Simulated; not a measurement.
Trial inputs on NaCN

All trials start from this input:

```yaml
crystal:
  lattice:
    - [-1.842826, 2.805212, 2.414866]
    - [1.842826, -2.805212, 2.414866]
    - [1.842826, 2.805212, -2.414866]
  atoms:
    - { symbol: Na, position: [0.011418, 0.011418, 0.0] }
    - { symbol: C, position: [0.616131, 0.116131, 0.5] }
    - { symbol: "N", position: [0.372451, 0.872451, 0.5] }
basis:
  ecutwfc: 420
kpoints:
  mp_grid: { grid: [6, 6, 6] }
hamiltonian:
  xc: pbe
scf:
  occupations: { method: gaussian, width: 0.1 }
output:
  forces: true
  stress: true
  eigenvalues: true
```

Command:

```bash
dft run input.yaml --threads 1 --pin off --max-ram 1331MiB --backend cpu --events-out ev --progress --plain --runs-dir out
```

The run converges in 6 SCF iterations on 46 irreducible k-points: pressure -0.03 GPa, largest force 0.219 eV/Å, gap on the sampled k-points 5.24 eV.

Settings here are deliberately varied, not converged. Each trial's input is given as a difference from the reference's; energies are extrapolated to zero smearing where there is one, and pressure is positive in compression. Charged cells sit in a uniform background, and their pressures hang on that convention.

Trial 1:

```diff
-basis:
-  ecutwfc: 420
+basis: {}
 kpoints:
-  mp_grid: { grid: [6, 6, 6] }
+  mp_grid: { grid: [1, 1, 1] }
 hamiltonian:
+  pseudopotentials: { kind: nc }
 scf:
+  n_extra_bands: 8
+accuracy: medium
```

The run converges in 9 SCF iterations on 1 irreducible k-point: at 1240 eV, the cutoff that these potentials take when none is typed, pressure 5.07 GPa, largest force 4.073 eV/Å, gap on the sampled k-points 6.22 eV.

Trial 2:

```diff
 kpoints:
-  mp_grid: { grid: [6, 6, 6] }
+  mp_grid: { grid: [2, 1, 3] }
+  band_path: { path: ["Γ", Z9, X], npoints: 5 }
 hamiltonian:
-  xc: pbe
+  xc: blyp
+  dispersion: d3bj
 scf:
-  occupations: { method: gaussian, width: 0.1 }
+  occupations: { method: tetrahedron_uncorrected }
+  mixing: { algorithm: anderson, preconditioner: kerker }
+  max_iter: 98
 output:
+  populations: true
```

The program refuses the input:

```text
Error: YAML parse error: error: line 14 column 22: kpoints.band_path.path[1]: unknown high-symmetry label `Z9` — for an off-label point use a fractional reciprocal coordinate `[kx, ky, kz]`, each a number such as 0.5 or 1/3
```

Next try, with these keys changed back:

```diff
 kpoints:
-  band_path: { path: ["Γ", Z9, X], npoints: 5 }
```

The run converges in 9 SCF iterations on 4 irreducible k-points: pressure -0.28 GPa, largest force 1.474 eV/Å, gap on the sampled k-points 5.77 eV. It warns that the printed bands weren't solved further after the SCF; that the mesh lowers the symmetry. Forces of BLYP on these PAW sets can be off by 10 %.

Trial 3:

```diff
 hamiltonian:
-  xc: pbe
+  xc: rpbe
 scf:
-  occupations: { method: gaussian, width: 0.1 }
+  occupations: { method: cold, width: 0.022 }
```

The run converges in 6 SCF iterations on 46 irreducible k-points: pressure 2.12 GPa, largest force 0.118 eV/Å, gap on the sampled k-points 5.36 eV. Forces of RPBE on these PAW sets can be off by 10 %.

Trial 4:

```diff
+total_charge: 1
 kpoints:
-  mp_grid: { grid: [6, 6, 6] }
+  mp_grid: { grid: [2, 2, 2], shift: [0, 0, 0.5] }
 hamiltonian:
+  hubbard: { sites: [{ species: "N", l: p, u_eff: 7.5 }] }
 output:
+  dos: {}
```

The run converges in 10 SCF iterations on 3 irreducible k-points: pressure 9.43 GPa (with the neutralising background of the charged cell), largest force 0.298 eV/Å, no gap. It warns that the count of filled bands differs between k-points; that the mesh lowers the symmetry. Under a U the state reached may not be the lowest.

Trial 5:

```diff
 basis:
-  ecutwfc: 420
+  ecutwfc: 410
 hamiltonian:
+  pseudopotentials: { kind: nc }
 scf:
-  occupations: { method: gaussian, width: 0.1 }
+  occupations: { method: gaussian, width: 0.025 }
```

The run converges in 8 SCF iterations on 46 irreducible k-points: pressure 7.88 GPa (unreliable at so low a cutoff), largest force 5.686 eV/Å (unreliable too), gap on the sampled k-points 4.94 eV. It warns that the cutoff lies under the recommended one, 1240 eV for these potentials.

Trial 6:

```diff
 basis:
-  ecutwfc: 420
+  ecutwfc: "22 Ha"
```

The run converges in 6 SCF iterations on 46 irreducible k-points: energy 2.97 meV per atom below the reference, pressure -0.04 GPa, largest force 0.228 eV/Å, gap on the sampled k-points 5.24 eV.

Wall times with 3 atoms in the input, where recorded: BLYP+D3(BJ) single point, 1.7 s; PBE+U single point, 3.5 s; PBE single point (4 runs), 1.9 to 7.1 s each; RPBE single point, 5.5 s. They ran on one thread (processor not recorded). Each time covers all that its run computed. The program was a development build.
